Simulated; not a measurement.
Ba3InB3O9: Ba-137 NMR of the central transition

Cell: a computed structure from the Materials Project (it need not be an observed phase), atoms as given.

Space group R-3:H (No. 148); a = 12.8232, c = 9.4288 Å, γ = 120.00°.

| site | Wyckoff | site symmetry | x | y | z |
| --- | --- | --- | --- | --- | --- |
| Ba | 18f | 1 | 0.1369 | 0.3719 | 0.5280 |
| In7 | 3a | -3. | 0.0000 | 0.0000 | 0.0000 |
| In8 | 3b | -3. | 0.0000 | 0.0000 | 0.5000 |
| B | 18f | 1 | 0.9443 | 0.1301 | 0.2649 |
| O15 | 18f | 1 | 0.8834 | 0.0309 | 0.3545 |
| O21 | 18f | 1 | 0.9875 | 0.2452 | 0.3135 |
| O27 | 18f | 1 | 0.9499 | 0.1118 | 0.1201 |

One atom of each set is listed; the run and its k-mesh use a cell of 32 atoms with edges of 8.04, 8.04, 8.04 Å.

Computed with an electronic-structure code: DFT, r2SCAN, plane waves and PAW, scalar-relativistic, 500 eV cutoff, Γ-centred 4×4×4 k-points, Fermi–Dirac smearing 0.02 eV.

Ba-137 has I = 3/2 and Q = 236.0 mb (Pyykkö 2018); at 35.2 T its Larmor frequency is ν₀ = 167.7 MHz (from the bare nuclear moment; shielding lowers the observed one by a per cent or two). Only the quadrupole interaction is simulated: positions count from each site's isotropic chemical shift, and shift anisotropy, dipolar and J coupling are left out.

Q: Simulate the second-order pattern (static powder, Gaussian broadening 100 kHz) of site Ba (9 O at 2.70–2.95 Å).

A: The calculation gives C_Q = -48.4 MHz and η = 0.58, so ν_Q = 24.2 MHz and the centre of gravity lies at -2320 ppm (-389 kHz).

| offset (kHz) | height |
| --- | --- |
| -2024.1 | 0 |
| -1943.6 | 1 |
| -1863.1 | 12 |
| -1782.6 | 32 |
| -1702.1 | 37 |
| -1621.6 | 38 |
| -1541.0 | 39 |
| -1460.5 | 41 |
| -1380.0 | 42 |
| -1299.5 | 44 |
| -1219.0 | 45 |
| -1138.5 | 47 |
| -1058.0 | 50 |
| -977.5 | 52 |
| -897.0 | 55 |
| -816.5 | 59 |
| -735.9 | 64 |
| -655.4 | 70 |
| -574.9 | 83 |
| -494.4 | 98 |
| -413.9 | 88 |
| -333.4 | 77 |
| -252.9 | 72 |
| -172.4 | 70 |
| -91.9 | 70 |
| -11.4 | 70 |
| 69.1 | 67 |
| 149.7 | 62 |
| 230.2 | 68 |
| 310.7 | 87 |
| 391.2 | 100 |
| 471.7 | 62 |
| 552.2 | 44 |
| 632.7 | 40 |
| 713.2 | 37 |
| 793.7 | 34 |
| 874.2 | 29 |
| 954.8 | 11 |
| 1035.3 | 1 |
| 1115.8 | 0 |

Without spin–orbit coupling (the program notes it for Ba) the gradients can shift by some per cent, and by up to a factor of two, as the program warns.

The run behind this (32 atoms in its input) took 6.3 min on one thread of Intel Xeon at 2.5 GHz (Skylake/Cascade Lake), with a peak memory of 2.1 GiB. Command: `dft run input.yaml --threads 1 --pin off --max-ram 3072MiB --backend cpu --events-out ev --progress --plain --runs-dir out`. The host was shared, so the time is rough. The program was a development build.
